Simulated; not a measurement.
Input and command of a calculation (plane waves; scalar-relativistic PAW potentials unless the input names others):

```yaml
crystal:
  lattice:
    - [5.630100162, 0.0, 0.0]
    - [-2.815050081, 4.8758097662, 0.0]
    - [0.0, 0.0, 5.2294]
  atoms:
    - { symbol: Cs, position: [0.3333333333, 0.6666666667, 0.2683] }
    - { symbol: Cs, position: [0.6666666667, 0.3333333333, 0.7317] }
    - { symbol: Pt, position: [0.0, 0.0, 0.0] }
    - { symbol: C, position: [0.0092292362, 0.0184584724, 0.3795] }
    - { symbol: C, position: [0.0, 0.0, 0.6205] }
basis:
  ecutwfc: 420
kpoints:
  mp_grid: { grid: [6, 6, 6] }
hamiltonian:
  xc: pbe
scf:
  occupations: { method: fixed }
  max_iter: 50
output:
  forces: true
  eigenvalues: true
  stress: true
```

```bash
dft run input.yaml --threads 1 --pin off --max-ram 1331MiB --backend cpu --events-out ev --progress --plain --runs-dir out
```

Abridged log:
```
Basis set: ecut = 420 eV, 2801 PW (Γ), exchange–correlation on 80×80×72 points (8 copies of the dense FFT grid, shifted against one another)
Bands: 27, of which v1, the nominal top of the filled ones, is band 22 counted from 1 (21 counted from 0)
Symmetry: 2 space group operations
k-points: 68 of 216 (time reversal used)
SCF iter   1: F=—  HF=-24366.788031 eV  |F-HF|=—  |Δ(HF+E_count)|=         —  Δρ=2.07e-3  dr2=8.42e-3  ethr=1.77e-3  ⟨swp⟩=4.2  Hψ=7060  notcnv=0  defer=196
SCF iter   2: F=—  HF=-24366.788889 eV  |F-HF|=—  |Δ(HF+E_count)|=   8.58e-4  Δρ=9.50e-4  dr2=7.62e-4  ethr=1.91e-5  ⟨swp⟩=2.0  Hψ=3544  notcnv=0  defer=204
SCF iter   3: F=—  HF=-24366.789306 eV  |F-HF|=—  |Δ(HF+E_count)|=   4.16e-4  Δρ=4.56e-4  dr2=1.94e-4  ethr=1.73e-6  ⟨swp⟩=2.0  Hψ=2982  notcnv=0  defer=136
automatic band count: iteration 3 solves 26 bands in place of 27: the levels show a gap, and the empty bands left out lie too high to hold charge; the band table lists the bands solved (type scf.n_extra_bands for more)
SCF iter   4: F=—  HF=-24366.789573 eV  |F-HF|=—  |Δ(HF+E_count)|=   2.67e-4  Δρ=1.46e-4  dr2=2.19e-5  ethr=4.40e-7  ⟨swp⟩=2.1  Hψ=2954  notcnv=0  defer=132
SCF iter   5: F=—  HF=-24366.789573 eV  |F-HF|=—  |Δ(HF+E_count)|=   2.34e-7  Δρ=3.21e-5  dr2=1.83e-6  ethr=4.97e-8  ⟨swp⟩=2.0  Hψ=2921  notcnv=0  defer=109
SCF iter   6: F=—  HF=-24366.789576 eV  |F-HF|=—  |Δ(HF+E_count)|=   2.86e-6  Δρ=1.23e-5  dr2=3.19e-7  ethr=4.15e-9  ⟨swp⟩=2.0  Hψ=2848  notcnv=0  defer=117
SCF iter   7: F=-24366.789576 eV  HF=-24366.789576 eV  |F-HF|=3.65e-9  |Δ(HF+E_count)|=   8.47e-8  Δρ=5.47e-6  dr2=5.70e-8  ethr=2.27e-10  ⟨swp⟩=9.6  Hψ=9475  notcnv=0
SCF 1 converged in 7 iterations: F = -24366.789576 eV  dr2 = 5.70e-8
SCF converged after 7 iterations
Free energy (F): -24366.789576 eV
Harris-Foulkes:  -24366.789576 eV  (|F-HF|=3.65e-9)
Internal energy: -24366.789576 eV  (E = F + TS)
E sigma→0 (E₀):  -24366.789576 eV
Fermi energy:    6.986082 eV
--- Forces (eV/Å), atoms counted from 1 ---
  atom   1  Cs     0.00000000     0.09519702     0.02308299
  atom   2  Cs     0.00000000     0.00751810    -0.02511246
  atom   3  Pt     0.00000000     0.28892784    -0.01850401
  atom   4  C      0.00000000    -0.46557393    -0.58527962
  atom   5  C      0.00000000     0.07389865     0.60606880
--- Stress (GPa, compression-positive) ---
        1.014916       0.000000       0.000000
        0.000000       1.304242      -0.096604
        0.000000      -0.096600       1.751137
  P = ⅓ Tr σ = 1.3568 GPa (13.568 kbar)
```

One setting here is unusual or wrong in general: fixed occupations typed without regard to the gap (scf.occupations: {"method": "gaussian", "width": 0.02} → {"method": "fixed"}). For this cell it did little harm to the result: the run converged in 7 SCF iterations (reference: 7) with an energy at zero smearing within 0.01 meV/atom of the reference's, pressure 1.36 GPa, largest force 0.748 eV/Å, gap on the mesh 1.24 eV. A reference run from the same start on usual settings converged with pressure 1.36 GPa, largest force 0.748 eV/Å, gap on the mesh 1.24 eV.

Timing: of two timed runs behind this (inputs of 5 atoms), the shorter took 28 s of wall time and the longer 29 s, on one thread (processor not recorded). Of these: PBE single point, 29 s. The program was a development build.
